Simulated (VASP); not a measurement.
# HfTe2 in VASP: a series of runs

The runs below take HfTe2 through single point, with PBE+D3(BJ).

Everything below comes from runs of VASP 6.6.1. Logs are shortened: lines on timing, memory, paths and dates and some standing lists are left out, and cuts for length are marked.

## 1. The cell of the first run

The cell holds a slab with vacuum, 3 atoms: a = 4.111 Å, b = 4.111 Å, c = 33.167 Å, α = 90.00°, β = 90.00°, γ = 120.00°.

## 2. Single point, PBE+D3(BJ)

The input, INCAR:

```
SYSTEM = HfTe2
ALGO = Normal ; DIPOL = 0.5 0.5 0.500
EDIFF = 1E-6 ; ENCUT = 400
GGA = PE ; GGA_COMPAT = .FALSE.
IDIPOL = 3 ; ISIF = 2
ISMEAR = 0 ; IVDW = 12
LASPH = .TRUE. ; LCHARG = .TRUE.
LDIPOL = .TRUE. ; LELF = .TRUE.
LREAL = .FALSE. ; LVACPOTAV = .TRUE.
LVHAR = .TRUE. ; LWAVE = .FALSE.
NBANDS = 18 ; NELM = 120
NELMDL = -8 ; PREC = Accurate
SIGMA = 0.1
```

The input, KPOINTS:

```
k-points
0
G
  12 12 1
  0 0 0
```

The input, POSCAR:

```
HfTe2
1.0
    4.1110000000      0.0000000000      0.0000000000
   -2.0555000000      3.5602304350      0.0000000000
    0.0000000000      0.0000000000     33.1672842020
Te Hf
2 1
Direct
    0.6666666667      0.3333333333      0.4439658674
    0.3333333333      0.6666666667      0.5560341326
    0.0000000000      0.0000000000      0.5000000000
```

Potentials or basis: VASP PAW PBE potentials, release 64 (Te, Hf_pv).

Started as:

```sh
$ cat potpaw_PBE.64/Te/POTCAR potpaw_PBE.64/Hf_pv/POTCAR > POTCAR
$ mpirun -np 1 vasp_std > vasp.out
```

OUTCAR:

```text
SYSTEM = HfTe2
   EDIFF = 1E-6
   ENCUT = 400
   GGA = PE
   ISIF = 2
   ISMEAR = 0
   IVDW = 12
   LASPH = .TRUE.
   LREAL = .FALSE.
   NELM = 120
   NELMDL = -8
   PREC = Accurate
 IVDW          = 12

 ion  position               nearest neighbor table
   1  0.667  0.333  0.444-   3 3.01   3 3.01   3 3.01
   2  0.333  0.667  0.556-   3 3.01   3 3.01   3 3.01
   3  0.000  0.000  0.500-   1 3.01   2 3.01   1 3.01   2 3.01   1 3.01   2 3.01

  LATTYP: Found a hexagonal cell.
 ALAT       =     4.1110000000
 C/A-ratio  =     8.0679358312

  Lattice vectors:

 A1 = (   4.1110000000,   0.0000000000,   0.0000000000)
 A2 = (  -2.0555000000,   3.5602304350,   0.0000000000)
 A3 = (   0.0000000000,   0.0000000000,  33.1672842020)

Analysis of symmetry for initial positions (statically):
=====================================================================
 Subroutine PRICEL returns:
 Original cell was already a primitive cell.

 Routine SETGRP: Setting up the symmetry group for a
 hexagonal supercell.

 Subroutine GETGRP returns: Found 12 space group operations
 (whereof 12 operations were pure point group operations)
 out of a pool of 24 trial point group operations.

The static configuration has the point symmetry D_3d.

Analysis of symmetry for dynamics (positions and initial velocities):
=====================================================================
 Subroutine PRICEL returns:
 Original cell was already a primitive cell.

 Routine SETGRP: Setting up the symmetry group for a
 hexagonal supercell.

 Subroutine GETGRP returns: Found 12 space group operations
 (whereof 12 operations were pure point group operations)
 out of a pool of 24 trial point group operations.

The dynamic configuration has the point symmetry D_3d.

 Subroutine INISYM returns: Found 12 space group operations
 (whereof 12 operations are pure point group operations),
 and found     1 'primitive' translations

----------------------------------------------------------------------------------------

                                     Primitive cell

  volume of cell :     485.4399

  direct lattice vectors                    reciprocal lattice vectors
     4.111000000  0.000000000  0.000000000     0.243249818  0.140440348  0.000000000
    -2.055500000  3.560230435  0.000000000     0.000000000  0.280880695  0.000000000
     0.000000000  0.000000000 33.167284202     0.000000000  0.000000000  0.030150192

  length of vectors
     4.111000000  4.111000000 33.167284202     0.280880695  0.280880695  0.030150192

  position of ions in fractional coordinates (direct lattice)
     0.666666667  0.333333333  0.443965867
     0.333333333  0.666666667  0.556034133
     0.000000000  0.000000000  0.500000000

  ion indices of the primitive-cell ions
   primitive index   ion index
                 1           1
                 2           2
                 3           3

----------------------------------------------------------------------------------------

 KPOINTS: k-points

Automatic generation of k-mesh.
 Grid dimensions read from file:
 generate k-points for:   12   12    1

 Generating k-lattice:

  Cartesian coordinates                     Fractional coordinates (reciprocal lattice)
     0.020270818  0.011703362  0.000000000     0.083333333  0.000000000  0.000000000
     0.000000000  0.023406725  0.000000000     0.000000000  0.083333333  0.000000000
     0.000000000  0.000000000  0.030150192     0.000000000  0.000000000  1.000000000

  Length of vectors
     0.023406725  0.023406725  0.030150192

  Shift w.r.t. Gamma in fractional coordinates (k-lattice)
     0.000000000  0.000000000  0.000000000

 Subroutine IBZKPT returns following result:
 ===========================================

 Found     19 irreducible k-points:

 Following reciprocal coordinates:
            Coordinates               Weight
  0.000000  0.000000  0.000000      1.000000
  0.083333  0.000000  0.000000      6.000000
  0.166667  0.000000  0.000000      6.000000
  0.250000  0.000000  0.000000      6.000000
  0.333333  0.000000  0.000000      6.000000
  0.416667  0.000000  0.000000      6.000000
[... 11 lines left out ...]
  0.333333  0.250000  0.000000     12.000000
  0.333333  0.333333  0.000000      2.000000
   k-points           NKPTS =     19   k-points in BZ     NKDIM =     19   number of bands    NBANDS=     18
   number of dos      NEDOS =    301   number of ions     NIONS =      3
   total plane-waves  NPLWV = 169344
   dimension x,y,z NGX =    28 NGY =   28 NGZ =  216
   dimension x,y,z NGXF=    56 NGYF=   56 NGZF=  432
   ions per type =               2   1
   NGX,Y,Z   is equivalent  to a cutoff of  11.32, 11.32, 10.83 a.u.
   NGXF,Y,Z  is equivalent  to a cutoff of  22.65, 22.65, 21.65 a.u.
 SYSTEM =  HfTe2
   PREC   = accura    normal or accurate (medium, high low for compatibility)
   ISTART =      0    job   : 0-new  1-cont  2-samecut
   ICHARG =      2    charge: 1-file 2-atom 10-const
   ISPIN  =      1    spin polarized calculation?
   LNONCOLLINEAR =      F non collinear calculations
   LSORBIT =      F    spin-orbit coupling
   LASPH  =      T    aspherical Exc in radial PAW
   ENCUT  =  400.0 eV  29.40 Ry    5.42 a.u.   6.70  6.70 54.09*2*pi/ulx,y,z
   NELM   =    120;   NELMIN=  2; NELMDL= -8     # of ELM steps
   EDIFF  = 0.1E-05   stopping-criterion for ELM
   LREAL  =      F    real-space projection
   EDIFFG = 0.1E-04   stopping-criterion for IOM
   NSW    =      0    number of steps for IOM
   IBRION =     -1    ionic relax: 0-MD 1-quasi-New 2-CG
   NFREE  =      0    steps in history (QN), initial steepest desc. (CG)
   ISIF   =      2    stress and relaxation
   ISYM   =      2    0-nonsym 1-usesym 2-fastsym
   POTIM  = 0.5000    time-step for ionic-motion
   TEBEG  =    0.0;   TEEND  =   0.0 temperature during run
   PSTRESS=    0.0 pullay stress
   NELECT =      22.0000    total number of electrons
   NUPDOWN=      -1.0000    fix difference up-down
   EMIN   =  10.00;   EMAX   =-10.00  energy-range for DOS
   EFERMI =   0.00;   METHOD = LEGACY
   ISMEAR =     0;   SIGMA  =   0.10  broadening in eV -4-tet -1-fermi 0-gaus
   EFERMI_NEDOS =   21; number of points for ismear=-14 and -15
   IALGO  =     38    algorithm
   IMIX   =      4    mixing-type and parameters
     AMIX     =   0.40;   BMIX     =  1.00
     AMIX_MAG =   1.60;   BMIX_MAG =  1.00
  volume/ion in A,a.u.               =     161.81      1091.97
  Fermi-wavevector in a.u.,A,eV,Ry     =   0.583674  1.102984  4.635174  0.340676
  Thomas-Fermi vector in A             =   1.629068
   LORBIT       =      0    0 simple, 1 ext, 2 COOP (PROOUT), +10 PAW based schemes
   GGA     = PE    functional components
   LHFCALC =     F    Hartree Fock is set to
   AEXX    =    0.0000 exact exchange contribution
   IVDW    =    12    specifies the selected vdW correction
   LEPSILON=     F    determine dielectric tensor
   LRPA    =     F    only Hartree local field effects (RPA)
 non-spin polarized calculation
 Gauss-broadening in eV      SIGMA  =   0.10
  energy-cutoff  :      400.00
  volume of cell :      485.44
 maximum number of plane-waves:      8905
 NGX is ok and might be reduce to    28
   NGX = 13   NGY = 13   NGZ =109

 number of electron      22.0000002 magnetization

 dipolmoment           0.000000      0.000000     -0.000000 electrons x Angstroem

 Free energy of the ion-electron system (eV)
  ---------------------------------------------------
  ext. energy  EPLUGINS =         0.00000000
  ---------------------------------------------------
  free energy    TOTEN  =       -18.43957205 eV

  energy without entropy =      -18.43631711  energy(sigma->0) =      -18.43794458

 E-fermi :  -2.8736     XC(G=0):  -2.2345

 val. band max:       -3.0045024875   @ k =   0.0833   0.0000   0.0000
 cond. band min:      -2.8450957737   @ k =   0.5000   0.0000   0.0000
 fundamental gap:      0.1594067138
 Fermi energy:        -2.8735670032

 k-point     1 :       0.0000    0.0000    0.0000
  band No.  band energies     occupation
      1     -34.9250      2.00000
      2     -34.9250      2.00000
      3     -34.8895      2.00000
      4     -14.3236      2.00000
      5     -13.5855      2.00000
      6      -7.0427      2.00000
[... 10 lines left out ...]
     17       0.6229      0.00000
     18       1.5182      0.00000

 k-point     2 :       0.0833    0.0000    0.0000
  band No.  band energies     occupation
      1     -34.9275      2.00000
      2     -34.9256      2.00000
      3     -34.8890      2.00000
      4     -14.2667      2.00000
      5     -13.5629      2.00000
      6      -6.9719      2.00000
[... 10 lines left out ...]
     17       0.7991      0.00000
     18       1.6665      0.00000

 k-point     3 :       0.1667    0.0000    0.0000
  band No.  band energies     occupation
      1     -34.9345      2.00000
      2     -34.9272      2.00000
      3     -34.8876      2.00000
      4     -14.1043      2.00000
      5     -13.4996      2.00000
      6      -6.7788      2.00000
[... 10 lines left out ...]
     17       1.3532      0.00000
     18       1.9355      0.00000

 k-point     4 :       0.2500    0.0000    0.0000
  band No.  band energies     occupation
      1     -34.9439      2.00000
      2     -34.9295      2.00000
      3     -34.8857      2.00000
      4     -13.8632      2.00000
      5     -13.4085      2.00000
      6      -6.5745      2.00000
[... 270 lines left out ...]
      4     -13.2966      2.00000
      5     -13.2086      2.00000
      6      -6.8340      2.00000
[... 10 lines left out ...]
     17       1.4906      0.00000
     18       2.6332      0.00000

 k-point    18 :       0.3333    0.2500    0.0000
  band No.  band energies     occupation
      1     -34.9560      2.00000
      2     -34.9452      2.00000
      3     -34.8813      2.00000
      4     -13.1890      2.00000
      5     -13.1567      2.00000
      6      -6.9190      2.00000
[... 10 lines left out ...]
     17       1.4110      0.00000
     18       2.6600      0.00000

 k-point    19 :       0.3333    0.3333    0.0000
  band No.  band energies     occupation
      1     -34.9514      2.00000
      2     -34.9514      2.00000
      3     -34.8810      2.00000
      4     -13.1438      2.00000
      5     -13.1438      2.00000
      6      -6.7667      2.00000
[... 10 lines left out ...]
     17       1.3012      0.00000
     18       3.0935      0.00000

------------------------ aborting loop because EDIFF is reached ----------------------------------------

 vacuum level on the upper side and lower side of the slab       (xc-potential included)        -0.124        -0.124

 Edisp (eV)   -0.80655

 E8    (eV) :    -0.4116

  FORCE on cell =-STRESS in cart. coord.  units (eV):
  Direction    XX          YY          ZZ          XY          YZ          ZX
  --------------------------------------------------------------------------------------
  -------------------------------------------------------------------------------------
  Total      -4.31394    -4.31394    -4.60081    -0.00000     0.00000     0.00000
  in kB     -14.23801   -14.23801   -15.18483    -0.00000     0.00000     0.00000
  external pressure =      -14.55 kB  Pullay stress =        0.00 kB

 VOLUME and BASIS-vectors are now :
 -----------------------------------------------------------------------------
  energy-cutoff  :      400.00
  volume of cell :      485.44
      direct lattice vectors                 reciprocal lattice vectors
     4.111000000  0.000000000  0.000000000     0.243249818  0.140440348  0.000000000
    -2.055500000  3.560230435  0.000000000     0.000000000  0.280880695  0.000000000
     0.000000000  0.000000000 33.167284202     0.000000000  0.000000000  0.030150192

 POSITION                                       TOTAL-FORCE (eV/Angst)
 -----------------------------------------------------------------------------------
      2.05550      1.18674     14.72514        -0.000000     -0.000000      1.232222
     -0.00000      2.37349     18.44214         0.000000      0.000000     -1.232222
      0.00000      0.00000     16.58364        -0.000000      0.000000      0.000000
 -----------------------------------------------------------------------------------
    total drift:                                0.000000     -0.000000      0.000000

  FREE ENERGIE OF THE ION-ELECTRON SYSTEM (eV)
  ---------------------------------------------------
  free  energy   TOTEN  =       -19.2461198319 eV

  energy  without entropy=      -19.2428648942  energy(sigma->0) =      -19.24449236

 vacuum level on the upper side and lower side of the slab         1.928         1.928
```

Run time: 9.1 min. Hardware: 1 thread of Intel Xeon 8481C, shared host; peak memory 0.46 GiB.

Results:

```yaml
Free_energy: -19.2461 eV
Largest_force: 1.232 eV/Å
Band_gap_on_the_k_mesh: zero (bands 11 and 12 overlap by 0.11 eV)
Dispersion_energy_per_atom: -0.269 eV
Work_function_of_the_upper_face: 4.80 eV
Work_function_of_the_lower_face: 4.80 eV
```

Forces in eV/Å, atoms in the order of the input:
```
Te   0.000  0.000  1.232
Te   0.000  0.000 -1.232
Hf   0.000  0.000  0.000
```

Levels at points of the mesh, in eV from the Fermi level:
| k point | band 9 | band 10 | band 11 | band 12 | band 13 | band 14 |
| --- | --- | --- | --- | --- | --- | --- |
| (0.00, 0.00, 0.00) | -1.37 | 0.14 | 0.14 | 0.85 | 0.85 | 0.86 |
| (0.50, 0.00, 0.00) | -2.00 | -1.78 | -1.05 | 0.03 | 2.07 | 2.10 |

Caveat: spin-orbit coupling is left out, which moves the levels of the heavy elements.

## 3. Single point, PBE+D3(BJ)

This run uses another cell than the first one.

The input, INCAR:

```
PREC     = Accurate       # precision mode
ENCUT    = 400            # plane-wave cutoff, eV
EDIFF    = 1E-6           # SCF threshold, eV
ISMEAR   = 0              # smearing method
SIGMA    = 0.1            # smearing width, eV
LREAL    = F              # projectors in reciprocal space
LASPH    = T              # aspherical terms in the spheres
NELM     = 120            # most SCF steps
ALGO     = Normal         # electronic algorithm
ISIF     = 2              # what is computed and relaxed
LWAVE    = F              # write WAVECAR
LCHARG   = T              # write CHGCAR
LDIPOL   = T            
IDIPOL   = 3            
DIPOL    = 0.5 0.5 0.500
GGA      = PE             # functional
IVDW     = 12             # dispersion correction
LELF     = T              # ELF
LVHAR    = T            
LVACPOTAV= T            
NBANDS   = 18             # bands
GGA_COMPAT= F            
NELMDL   = -8
```

The input, KPOINTS:

```
regular mesh
0
Gamma
  12 12 1
```

The input, POSCAR:

```
HfTe2
1.0
    3.9030000000      0.0000000000      0.0000000000
   -1.9515000000      3.3800971510      0.0000000000
    0.0000000000      0.0000000000     33.1672842020
Te Hf
2 1
Direct
    0.6666666667      0.3333333333      0.4514732653
    0.3333333333      0.6666666667      0.5485267347
    0.0000000000      0.0000000000      0.5000000000
```

Potentials or basis: VASP PAW PBE potentials, release 64 (Te, Hf_pv).

Started as:

```sh
$ cat potpaw_PBE.64/Te/POTCAR potpaw_PBE.64/Hf_pv/POTCAR > POTCAR
$ mpirun -np 1 vasp_std > vasp.out
```

Wall time 5.7 min (1 thread of Intel Xeon 8481C, shared host); peak memory 0.48 GiB.

Results (log left out):

* Free energy: -19.2325 eV
* Largest force: 1.891 eV/Å
* Band gap on the k mesh: zero (bands 11 and 12 overlap by 0.25 eV)
* Dispersion energy per atom: -0.317 eV
* Work function of the upper face: 4.69 eV
* Work function of the lower face: 4.69 eV

Forces on the atoms (eV/Å):
```
Te   0.000  0.000 -1.891
Te   0.000  0.000  1.891
Hf   0.000  0.000  0.000
```

Levels at points of the mesh, in eV from the Fermi level:
```
           k point  band 9  band 10  band 11  band 12  band 13  band 14
(0.00, 0.00, 0.00)   -1.31     0.29     0.29     0.72     0.72     1.20
(0.50, 0.00, 0.00)   -2.63    -1.86    -1.33     0.04     2.30     2.32
```

Caveat: spin-orbit coupling is left out, which moves the levels of the heavy elements.

(Continued in part 2 of 2.)

The gap in the log of VASP goes by the Fermi energy; the results here count the filled bands.